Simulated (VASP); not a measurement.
**Tm: equation of state with PBE**

The system is Tm.

```
Tm
1.0
    -1.97055    1.97055    1.97055
     1.97055   -1.97055    1.97055
     1.97055    1.97055   -1.97055
Tm
1
Cartesian
  0.0000 0.0000 0.0000
```

This isn't the form of Tm at room conditions, which is hcp.

* Program: VASP 6.6.1
* Task: equation of state
* Functional: PBE
* Potentials or basis: VASP PAW PBE potentials, release 64 (Tm)
* Cutoff: 520 eV
* k mesh: 10 × 10 × 10
* Occupations: fermi-dirac, width 0.05 eV
* Spin: collinear spin, ferromagnetic start
* Starting moments: [2.0] μB
* Further INCAR settings: ALGO = Normal; EDIFF = 1e-07; NBANDS = 22

```yaml
Equilibrium_volume: "34.13 Å³/atom (rough: see the caveat)"
Bulk_modulus: 22 GPa (rough)
```

Energy against volume, from the lowest point:
| volume (Å³/atom) | energy (meV/atom) |
| --- | --- |
| 28.771 | 68.11 |
| 29.383 | 50.24 |
| 29.995 | 35.31 |
| 30.607 | 23.02 |
| 31.219 | 13.18 |
| 31.831 | 5.55 |
| 32.444 | 0.00 |

All runs of the series together: 13 min on 1 thread of Intel(R) Xeon(R) Platinum 8488C (Sapphire Rapids) (shared host).

Caveat: the magnetic or orbital state may not be the lowest; the minimum lies near or beyond the end of the volumes run. The state reached can hang on the start; a lower one may exist.
